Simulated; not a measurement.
CdCl2, DFT, PBEsol, PAW with the program's default frozen-core files, scalar-relativistic, run on 1 thread of Arm Neoverse V2 on a shared host.

The cell is COD entry 1011332, as deposited and not checked against the literature; nothing was relaxed. It is an old determination, and later ones may differ. The listed cell was then made from it by scaling, straining or moving an atom.

Command: `dft run input.yaml --threads 1 --pin off --max-ram 4096MiB --backend cpu --events-out ev --progress --plain --runs-dir out`

```yaml
crystal:
  lattice:
    - [1.9613859148, 1.1511265521, 5.8344066886]
    - [-1.8920698356, 1.1318592734, 5.8151394098]
    - [0.0179720868, -2.1956976595, 5.8080870963]
  atoms:
    - { symbol: Cd, position: [0.0, 0.0, 0.0] }
    - { symbol: Cl, position: [0.75, 0.75, 0.75] }
    - { symbol: Cl, position: [0.25, 0.25, 0.25] }
kpoints:
  mp_grid: { grid: [8, 8, 8] }
scf:
  occupations: { method: fermi_dirac, width: 0.02 }
hamiltonian:
  xc: pbesol
  pseudopotentials: { kind: paw }
output:
  forces: true
  stress: true
  eigenvalues: true
  efg: { contact_densities: true }
```

Question: How large is the problem that the program sets up?

Answer: 260 irreducible k-points, 1467 plane waves at Γ, 21 bands.

Question: About how long does it take, and how much memory does it use?

Answer: 19 s of wall time for 7 SCF iterations, with a peak of 0.57 GiB. Times on shared machines scatter by tens of per cent.

Question: And the same cell and mesh by all-electron PAW (datasets made for this crystal), asked for forces, stress, eigenvalues, efg, on the same hardware?

Answer: 42 s, peak memory 1.2 GiB.
